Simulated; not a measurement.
# BiF₃: excitons and shallow donors from band masses and screening

Level of theory: DFT PBE+D3(BJ), scalar-relativistic, plane waves, PAW.

Settings: cutoff 420 eV, Γ-centred mesh 8×8×8 on the computed 4-atom cell, Gaussian smearing of 0.02 eV; no spin polarisation.

Relaxed cell: Fm-3m, a = 5.751 Å, b = 5.751 Å, c = 5.751 Å, α = 90.00°, β = 90.00°, γ = 90.00°, 4 atoms in the primitive cell.

The calculation gives a Kohn–Sham gap of 4.06 eV, an electron mass of 0.538 mₑ and a hole mass of 1.86 mₑ (harmonic means over x, y, z and over the bands degenerate at each edge), and ε∞ = 4.94 (independent particles, mean of the diagonal).

Problem. Estimate the binding energy and radius of a Wannier–Mott exciton and of a shallow donor, and say whether the hydrogenic model can hold.

Solution. The reduced mass is μ = mₙmₕ/(mₙ + mₕ) = 0.417 mₑ, with mₙ and mₕ the band masses. With E_b = 13.606 eV × μ/ε² and a = 0.529 Å × ε/μ (μ in mₑ) the exciton has E_b = 233 meV and a = 6.3 Å. For a donor μ is the electron mass: 300 meV and 4.9 Å. The radius isn't large against the shortest lattice vector (4.07 Å), so the continuum picture is doubtful and the numbers are only a scale. In a polar crystal the ions screen too, so a state bound more weakly than an optical phonon feels the larger static constant, which lowers the energy and widens the orbit. The other way, the small Kohn–Sham gap and the missing local fields make ε∞ too large and the masses tend to be too light, which underbinds. The edges lie at different points of the zone, so the exciton is indirect.

Spin-orbit coupling is left out, which matters for the bands of heavy elements.

Time and hardware: 4 of the runs behind this (inputs of 4 atoms) needed 2.6 to 26 s of wall time each, on one thread of Arm Neoverse V2. Among them: PBE+D3(BJ) single point, 23 s. Launch command: `dft run input.yaml --threads 1 --pin off --max-ram 2560MiB --backend cpu --events-out ev --progress --plain --runs-dir out`. The hosts were shared, and the program was a development build.
